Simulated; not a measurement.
A 2-atom cell of SiGe (F-43m) from a materials database was relaxed with 5 functionals, cell and atoms free, the symmetry of the start kept (meshes: PBE 8×8×8, r2SCAN 8×8×8, PBEsol 8×8×8, LDA 8×8×8, HSE06 6×6×6). No spin polarisation and no zero-point or thermal motion.

The PBEsol result:
```cif
data_structure
_symmetry_space_group_name_H-M 'F-43m'
_symmetry_Int_Tables_number 216
_cell_length_a 5.5392
_cell_length_b 5.5392
_cell_length_c 5.5392
_cell_angle_alpha 90.000
_cell_angle_beta 90.000
_cell_angle_gamma 90.000
_cell_volume 169.96
loop_
_atom_site_label
_atom_site_type_symbol
_atom_site_symmetry_multiplicity
_atom_site_Wyckoff_symbol
_atom_site_fract_x
_atom_site_fract_y
_atom_site_fract_z
_atom_site_occupancy
Si1 Si 4 a 0.00000 0.00000 0.00000 1
Ge1 Ge 4 c 0.25000 0.25000 0.25000 1
```

Space group F-43m (No. 216), cubic; conventional cell a = 5.539 Å, 21.24 Å³ an atom. Si has 4 Ge at 2.40 Å; Ge has 4 Si at 2.40 Å.

Q: How does the cell change with r2SCAN?

A: a = 5.545 Å; the volume differs by +0.3 % from PBEsol's. Si has 4 Ge at 2.40 Å; Ge has 4 Si at 2.40 Å.

Q: What lattice does PBE give?

A: a = 5.598 Å; the volume differs by +3.2 % from PBEsol's. Si has 4 Ge at 2.42 Å; Ge has 4 Si at 2.42 Å.

Q: Held at the r2SCAN cell, what mean stress do LDA and PBE find, and does its sign point to their own minimum?

A: Yes. LDA -2.07 GPa, and its relaxed volume is -2.5 % from r2SCAN's; PBE +2.32 GPa, and its relaxed volume is +2.9 % from r2SCAN's. Compression counts positive, so a positive stress asks for a larger cell.

Wall times with 2 atoms in the input: LDA single point, 2.1 s; PBE band structure, 2.9 s; PBEsol relaxation, 5.1 s; PBE relaxation, 6.1 s; LDA relaxation, 6.1 s; r2SCAN relaxation, 12 s; HSE06 relaxation, 85 s. They ran on 2 threads of Arm Neoverse N1. Launch command: `dft run input.yaml --threads 2 --pin off --max-ram 2211MiB --backend cpu --events-out ev --progress --plain --runs-dir out`. Each time covers all that its run computed. The hosts were shared, and the program was a development build.
